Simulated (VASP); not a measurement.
# LiBr (P6_3mc) in VASP: notebook, part 2 of 2

VASP 6.6.1. The steps go on from the part before.

## Step 3: Single point, PBEsol (strained and moved within the space group)

File INCAR:

```
ALGO = Normal
EDIFF = 1E-6
ENCUT = 520
GGA = PS
ISIF = 2
ISMEAR = 0
LASPH = True
LCHARG = True
LELF = True
LREAL = False
LVHAR = True
LWAVE = False
NBANDS = 18
NELM = 100
PREC = Accurate
SIGMA = 0.02
```

File KPOINTS:

```
k-points
0
Gamma
  6 6 4
```

File POSCAR:

```
LiBr
1.0
    3.9028219662      0.0000000000      0.0000000000
   -1.9514109831      3.3799429692      0.0000000000
    0.0000000000      0.0000000000      6.7116311087
Li Br
2 2
Direct
    0.6666666700      0.3333333300      0.9142260711
    0.3333333300      0.6666666700      0.4142260711
    0.6666666700      0.3333333300      0.4607719289
    0.3333333300      0.6666666700      0.9607719289
```

Potentials or basis: VASP PAW PBE potentials, release 64 (Li_sv, Br).

Run with:

```sh
$ cat potpaw_PBE.64/Li_sv/POTCAR potpaw_PBE.64/Br/POTCAR > POTCAR
$ mpirun -np 1 vasp_std > vasp.out
```

OUTCAR:

```text
EDIFF = 1E-6
   ENCUT = 520
   GGA = PS
   ISIF = 2
   ISMEAR = 0
   LASPH = True
   LREAL = False
   NELM = 100
   PREC = Accurate

 ion  position               nearest neighbor table
   1  0.667  0.333  0.914-   4 2.27   4 2.27   4 2.27
   2  0.333  0.667  0.414-   3 2.27   3 2.27   3 2.27
   3  0.667  0.333  0.461-   2 2.27   2 2.27   2 2.27
   4  0.333  0.667  0.961-   1 2.27   1 2.27   1 2.27

  LATTYP: Found a hexagonal cell.
 ALAT       =     3.9028219662
 C/A-ratio  =     1.7196867207

  Lattice vectors:

 A1 = (   3.9028219662,   0.0000000000,   0.0000000000)
 A2 = (  -1.9514109831,   3.3799429692,   0.0000000000)
 A3 = (   0.0000000000,   0.0000000000,   6.7116311087)

Analysis of symmetry for initial positions (statically):
=====================================================================
 Subroutine PRICEL returns:
 Original cell was already a primitive cell.

 Routine SETGRP: Setting up the symmetry group for a
 hexagonal supercell.

 Subroutine GETGRP returns: Found 12 space group operations
 (whereof  6 operations were pure point group operations)
 out of a pool of 24 trial point group operations.

The static configuration has the point symmetry C_3v.
 The point group associated with its full space group is C_6v.

Analysis of symmetry for dynamics (positions and initial velocities):
=====================================================================
 Subroutine PRICEL returns:
 Original cell was already a primitive cell.

 Routine SETGRP: Setting up the symmetry group for a
 hexagonal supercell.

 Subroutine GETGRP returns: Found 12 space group operations
 (whereof  6 operations were pure point group operations)
 out of a pool of 24 trial point group operations.
[... 118 lines left out ...]
   EFERMI_NEDOS =   21; number of points for ismear=-14 and -15
   IALGO  =     38    algorithm
   IMIX   =      4    mixing-type and parameters
     AMIX     =   0.40;   BMIX     =  1.00
     AMIX_MAG =   1.60;   BMIX_MAG =  1.00
  volume/ion in A,a.u.               =      22.13       149.37
  Fermi-wavevector in a.u.,A,eV,Ry     =   0.997040  1.884133 13.525410  0.994090
  Thomas-Fermi vector in A             =   2.129170
   LORBIT       =      0    0 simple, 1 ext, 2 COOP (PROOUT), +10 PAW based schemes
   GGA     = PS    functional components
   LHFCALC =     F    Hartree Fock is set to
   AEXX    =    0.0000 exact exchange contribution
   IVDW    =     0    specifies the selected vdW correction
   LEPSILON=     F    determine dielectric tensor
   LRPA    =     F    only Hartree local field effects (RPA)
 non-spin polarized calculation
 Gauss-broadening in eV      SIGMA  =   0.02
  energy-cutoff  :      520.00
  volume of cell :       88.54
 maximum number of plane-waves:      2407
 NGX is ok and might be reduce to    30
   NGX = 15   NGY = 15   NGZ = 25

 number of electron      19.9999989 magnetization

 Free energy of the ion-electron system (eV)
  ---------------------------------------------------
  ext. energy  EPLUGINS =         0.00000000
  ---------------------------------------------------
  free energy    TOTEN  =       -13.26458560 eV

  energy without entropy =      -13.26458560  energy(sigma->0) =      -13.26458560

 E-fermi :  -0.2440     XC(G=0):  -8.1035

 val. band max:       -0.4692271075   @ k =   0.0000   0.0000   0.0000
 cond. band min:       4.4845506074   @ k =   0.0000   0.0000   0.0000
 fundamental gap:      4.9537777149
 Fermi energy:        -0.2440089354

 k-point     1 :       0.0000    0.0000    0.0000
  band No.  band energies     occupation
      1     -43.3947      2.00000
      2     -43.3939      2.00000
      3     -13.8134      2.00000
      4     -13.4855      2.00000
      5      -3.1355      2.00000
      6      -1.1379      2.00000
[... 418 lines left out ...]
      5      -2.7798      2.00000
      6      -2.7798      2.00000
[... 10 lines left out ...]
     17      10.8815      0.00000
     18      10.9110      0.00000

------------------------ aborting loop because EDIFF is reached ----------------------------------------

  FORCE on cell =-STRESS in cart. coord.  units (eV):
  Direction    XX          YY          ZZ          XY          YZ          ZX
  --------------------------------------------------------------------------------------
  -------------------------------------------------------------------------------------
  Total        4.7767090      4.7767090     -0.4657820      0.0000000     -0.0000000      0.0000000
  in kB       86.4416762     86.4416762     -8.4290201      0.0000000     -0.0000000      0.0000000
  external PRESSURE =      54.8181108 kB  Pullay stress =       0.0000000 kB

 VOLUME and BASIS-vectors are now :
 -----------------------------------------------------------------------------
  energy-cutoff  :      520.00
  volume of cell :       88.54
      direct lattice vectors                 reciprocal lattice vectors
     3.902821966  0.000000000  0.000000000     0.256224857  0.147931490  0.000000000
    -1.951410983  3.379942969  0.000000000     0.000000000  0.295862980  0.000000000
     0.000000000  0.000000000  6.711631109     0.000000000  0.000000000  0.148995078

 POSITION                                       TOTAL-FORCE (eV/Angst)
 -----------------------------------------------------------------------------------
      1.95141      1.12665      6.13595        -0.000000      0.000000     -0.388934
     -0.00000      2.25330      2.78013         0.000000     -0.000000     -0.388934
      1.95141      1.12665      3.09253        -0.000000      0.000000      0.388934
     -0.00000      2.25330      6.44835         0.000000     -0.000000      0.388934
 -----------------------------------------------------------------------------------
    total drift:                                0.000005     -0.000002      0.000252

  FREE ENERGIE OF THE ION-ELECTRON SYSTEM (eV)
  ---------------------------------------------------
  free  energy   TOTEN  =       -13.2645856010 eV

  energy  without entropy=      -13.2645856010  energy(sigma->0) =      -13.26458560
```

Run time: 22 s. Hardware: 1 thread of Intel Xeon Platinum 8559C (Emerald Rapids), shared host; peak memory 0.2 GiB.

Results:

- Free energy: -13.2646 eV
- Largest force: 0.389 eV/Å
- Band gap on the k mesh: 4.95 eV, direct

Forces on the atoms (eV/Å):
```
Li   0.000  0.000 -0.389
Li   0.000  0.000 -0.389
Br   0.000  0.000  0.389
Br   0.000  0.000  0.389
```

Levels at points of the mesh, in eV from the valence-band top:
```
           k point  band 6  band 7  band 8  band 9  band 10  band 11  band 12  band 13  band 14  band 15
(0.00, 0.00, 0.00)   -0.67   -0.67   -0.39   -0.39     0.00     4.95     7.50     8.52     8.52     9.21
(0.50, 0.00, 0.00)   -2.16   -1.42   -1.39   -0.93    -0.57     6.62     7.00     7.42     8.92    10.06
(0.00, 0.00, 0.50)   -1.56   -0.53   -0.53   -0.53    -0.53     6.78     6.78     8.74     8.74     8.74
(0.50, 0.00, 0.50)   -2.54   -1.19   -1.19   -0.69    -0.69     6.06     6.06     8.06     8.06    10.98
```

Caveat: the cutoff is under 1.25 times the usual one of these potentials, so pressure, stress and relaxed cells hold a basis-set (Pulay) error; the PAW data sets were made with another functional, which shifts forces and pressure a little.

## Step 4: Single point, PBEsol (strained and moved within a subgroup)

File INCAR:

```
ALGO = Fast
EDIFF = 1E-6
ENCUT = 520
GGA = PS
ISIF = 2
ISMEAR = 0
LASPH = T
LCHARG = F
LREAL = F
LWAVE = F
NBANDS = 18
NELM = 100
PREC = Accurate
SIGMA = 0.02
```

KPOINTS is that of step 3.

File POSCAR:

```
LiBr
1.0
    4.0744610169      0.0000000000      0.0000000000
   -2.0372305085      3.5285867474      0.0000000000
    0.0000000000      0.0000000000      6.1859399951
Li Br
2 2
Direct
    0.6666666700      0.3333333300      0.8723931403
    0.3333333300      0.6666666700      0.3723931403
    0.6666666700      0.3333333300      0.5026048597
    0.3333333300      0.6666666700      1.0026048597
```

Potentials or basis: VASP PAW PBE potentials, release 64 (Li_sv, Br).

Run with:

```sh
$ cat potpaw_PBE.64/Li_sv/POTCAR potpaw_PBE.64/Br/POTCAR > POTCAR
$ mpirun -np 1 vasp_std > vasp.out
```

OUTCAR:

```text
EDIFF = 1E-6
   ENCUT = 520
   GGA = PS
   ISIF = 2
   ISMEAR = 0
   LASPH = T
   LREAL = F
   NELM = 100
   PREC = Accurate

 ion  position               nearest neighbor table
   1  0.667  0.333  0.872-   3 2.29   4 2.49   4 2.49   4 2.49
   2  0.333  0.667  0.372-   4 2.29   3 2.49   3 2.49   3 2.49
   3  0.667  0.333  0.503-   1 2.29   2 2.49   2 2.49   2 2.49
   4  0.333  0.667  0.003-   2 2.29   1 2.49   1 2.49   1 2.49

  LATTYP: Found a hexagonal cell.
 ALAT       =     4.0744610169
 C/A-ratio  =     1.5182228936

  Lattice vectors:

 A1 = (   4.0744610169,   0.0000000000,   0.0000000000)
 A2 = (  -2.0372305085,   3.5285867474,   0.0000000000)
 A3 = (   0.0000000000,   0.0000000000,   6.1859399951)

Analysis of symmetry for initial positions (statically):
=====================================================================
 Subroutine PRICEL returns:
 Original cell was already a primitive cell.

 Routine SETGRP: Setting up the symmetry group for a
 hexagonal supercell.

 Subroutine GETGRP returns: Found 12 space group operations
 (whereof  6 operations were pure point group operations)
 out of a pool of 24 trial point group operations.

The static configuration has the point symmetry C_3v.
 The point group associated with its full space group is C_6v.

Analysis of symmetry for dynamics (positions and initial velocities):
=====================================================================
 Subroutine PRICEL returns:
 Original cell was already a primitive cell.

 Routine SETGRP: Setting up the symmetry group for a
 hexagonal supercell.

 Subroutine GETGRP returns: Found 12 space group operations
 (whereof  6 operations were pure point group operations)
 out of a pool of 24 trial point group operations.

The dynamic configuration has the point symmetry C_3v.
 The point group associated with its full space group is C_6v.

 Subroutine INISYM returns: Found 12 space group operations
[... 117 lines left out ...]
     AMIX_MAG =   1.60;   BMIX_MAG =  1.00
  volume/ion in A,a.u.               =      22.23       150.04
  Fermi-wavevector in a.u.,A,eV,Ry     =   0.995541  1.881300 13.484767  0.991102
  Thomas-Fermi vector in A             =   2.127568
   LORBIT       =      0    0 simple, 1 ext, 2 COOP (PROOUT), +10 PAW based schemes
   GGA     = PS    functional components
   LHFCALC =     F    Hartree Fock is set to
   AEXX    =    0.0000 exact exchange contribution
   IVDW    =     0    specifies the selected vdW correction
   LEPSILON=     F    determine dielectric tensor
   LRPA    =     F    only Hartree local field effects (RPA)
 non-spin polarized calculation
 RMM-DIIS sequential band-by-band and
 Gauss-broadening in eV      SIGMA  =   0.02
  energy-cutoff  :      520.00
  volume of cell :       88.94
 maximum number of plane-waves:      2417
   NGX = 15   NGY = 15   NGZ = 23

 number of electron      19.9999999 magnetization

 Free energy of the ion-electron system (eV)
  ---------------------------------------------------
  ext. energy  EPLUGINS =         0.00000000
  ---------------------------------------------------
  free energy    TOTEN  =       -13.66077022 eV

  energy without entropy =      -13.66077022  energy(sigma->0) =      -13.66077022

 E-fermi :  -0.3794     XC(G=0):  -8.1171

 val. band max:       -0.5689349175   @ k =   0.0000   0.0000   0.0000
 cond. band min:       4.4959120672   @ k =   0.0000   0.0000   0.0000
 fundamental gap:      5.0648469846
 Fermi energy:        -0.3793989088

 k-point     1 :       0.0000    0.0000    0.0000
  band No.  band energies     occupation
      1     -43.4439      2.00000
      2     -43.4421      2.00000
      3     -13.7939      2.00000
      4     -13.3779      2.00000
      5      -3.2336      2.00000
      6      -1.2108      2.00000
[... 418 lines left out ...]
      5      -2.6229      2.00000
      6      -2.6229      2.00000
[... 10 lines left out ...]
     17      10.5361      0.00000
     18      10.5367      0.00000

------------------------ aborting loop because EDIFF is reached ----------------------------------------

  FORCE on cell =-STRESS in cart. coord.  units (eV):
  Direction    XX          YY          ZZ          XY          YZ          ZX
  --------------------------------------------------------------------------------------
  -------------------------------------------------------------------------------------
  Total        0.6777409      0.6777409      3.5701829     -0.0000000      0.0000000     -0.0000000
  in kB       12.2094928     12.2094928     64.3167926     -0.0000000      0.0000000     -0.0000000
  external PRESSURE =      29.5785927 kB  Pullay stress =       0.0000000 kB

 VOLUME and BASIS-vectors are now :
 -----------------------------------------------------------------------------
  energy-cutoff  :      520.00
  volume of cell :       88.94
      direct lattice vectors                 reciprocal lattice vectors
     4.074461017  0.000000000  0.000000000     0.245431235  0.141699790  0.000000000
    -2.037230508  3.528586747  0.000000000     0.000000000  0.283399579  0.000000000
     0.000000000  0.000000000  6.185939995     0.000000000  0.000000000  0.161656919

 POSITION                                       TOTAL-FORCE (eV/Angst)
 -----------------------------------------------------------------------------------
      2.03723      1.17620      5.39657        -0.000000      0.000000      0.557994
     -0.00000      2.35239      2.30360         0.000000     -0.000000      0.557994
      2.03723      1.17620      3.10908        -0.000000     -0.000000     -0.557994
     -0.00000      2.35239      0.01611         0.000000      0.000000     -0.557994
 -----------------------------------------------------------------------------------
    total drift:                                0.000003     -0.000004     -0.000236

  FREE ENERGIE OF THE ION-ELECTRON SYSTEM (eV)
  ---------------------------------------------------
  free  energy   TOTEN  =       -13.6607702150 eV

  energy  without entropy=      -13.6607702150  energy(sigma->0) =      -13.66077022
```

OSZICAR:

```text
N       E                     dE             d eps       ncg     rms          rms(c)
DAV:   1     0.129654097300E+03    0.12965E+03   -0.84814E+03   756   0.104E+03
DAV:   2     0.111134998657E+01   -0.12854E+03   -0.12288E+03   958   0.233E+02
DAV:   3    -0.134398943117E+02   -0.14551E+02   -0.14475E+02  1330   0.644E+01
DAV:   4    -0.137881291190E+02   -0.34823E+00   -0.34715E+00  1054   0.121E+01
DAV:   5    -0.138053510365E+02   -0.17222E-01   -0.17216E-01  1162   0.210E+00    0.255E+00
RMM:   6    -0.136656749422E+02    0.13968E+00   -0.15251E-01   915   0.165E+00    0.156E+00
RMM:   7    -0.136546744320E+02    0.11001E-01   -0.16920E-01   973   0.179E+00    0.581E-01
RMM:   8    -0.136601095209E+02   -0.54351E-02   -0.88831E-03  1041   0.650E-01    0.107E-01
RMM:   9    -0.136603572554E+02   -0.24773E-03   -0.33395E-03  1245   0.335E-01    0.573E-02
RMM:  10    -0.136606290967E+02   -0.27184E-03   -0.10320E-03  1210   0.192E-01    0.176E-02
RMM:  11    -0.136607037759E+02   -0.74679E-04   -0.56546E-04  1273   0.124E-01    0.148E-02
RMM:  12    -0.136607424144E+02   -0.38639E-04   -0.29650E-04  1286   0.798E-02    0.786E-03
RMM:  13    -0.136607579192E+02   -0.15505E-04   -0.11103E-04  1213   0.499E-02    0.517E-03
RMM:  14    -0.136607629104E+02   -0.49912E-05   -0.46380E-05  1192   0.340E-02    0.268E-03
RMM:  15    -0.136607678268E+02   -0.49164E-05   -0.23110E-05  1119   0.236E-02    0.476E-03
RMM:  16    -0.136607692323E+02   -0.14055E-05   -0.92207E-06  1044   0.158E-02    0.529E-03
RMM:  17    -0.136607702150E+02   -0.98277E-06   -0.43185E-06   935   0.118E-02
   1 F= -.13660770E+02 E0= -.13660770E+02  d E =-.776632E-43
```

It took 26 s on 1 thread of Intel Xeon Platinum 8559C (Emerald Rapids), shared host; peak memory 0.2 GiB.

Results:

```
Free energy            : -13.6608 eV
Largest force          : 0.558 eV/Å
Band gap on the k mesh : 5.06 eV, direct
```

Forces in eV/Å, atoms in the order of the input:
```
Li   0.000  0.000  0.558
Li   0.000  0.000  0.558
Br   0.000  0.000 -0.558
Br   0.000  0.000 -0.558
```

Levels at points of the mesh, in eV from the valence-band top:
| k point | band 7 | band 8 | band 9 | band 10 | band 11 | band 12 | band 13 | band 14 |
| --- | --- | --- | --- | --- | --- | --- | --- | --- |
| (0.00, 0.00, 0.00) | -0.64 | -0.09 | -0.09 | 0.00 | 5.06 | 6.92 | 8.43 | 8.43 |
| (0.50, 0.00, 0.00) | -1.59 | -1.29 | -0.87 | -0.37 | 6.67 | 6.83 | 7.98 | 8.66 |
| (0.00, 0.00, 0.50) | -0.38 | -0.38 | -0.38 | -0.38 | 6.33 | 6.33 | 8.68 | 8.68 |
| (0.50, 0.00, 0.50) | -0.88 | -0.88 | -0.75 | -0.75 | 6.22 | 6.22 | 8.72 | 8.72 |

Caveat: the cutoff is under 1.25 times the usual one of these potentials, so pressure, stress and relaxed cells hold a basis-set (Pulay) error; the PAW data sets were made with another functional, which shifts forces and pressure a little. A k mesh can miss the band edges.

## Step 5: Overview

| level | cell | gap on the mesh (eV) | largest force (eV/Å) |
| --- | --- | --- | --- |
| r2SCAN | functional r2SCAN, strained and moved within the space group | 5.48 | 1.68 |
| PBEsol | strained and moved within the space group | 4.95 | 0.39 |
| PBEsol | strained and moved within a subgroup | 5.06 | 0.56 |

Alike in all rows: task single point; potentials or basis VASP PAW PBE potentials, release 64 (Li_sv, Br); no spin polarisation; k mesh 6 × 6 × 4; cutoff (eV) 520; smearing gaussian 0.02 eV.

Caveats: the cutoff is under 1.25 times the usual one of these potentials, so pressure, stress and relaxed cells hold a basis-set (Pulay) error; the PAW data sets were made with another functional, which shifts forces and pressure a little.

Absolute energies hang on the potentials; compare differences alone.
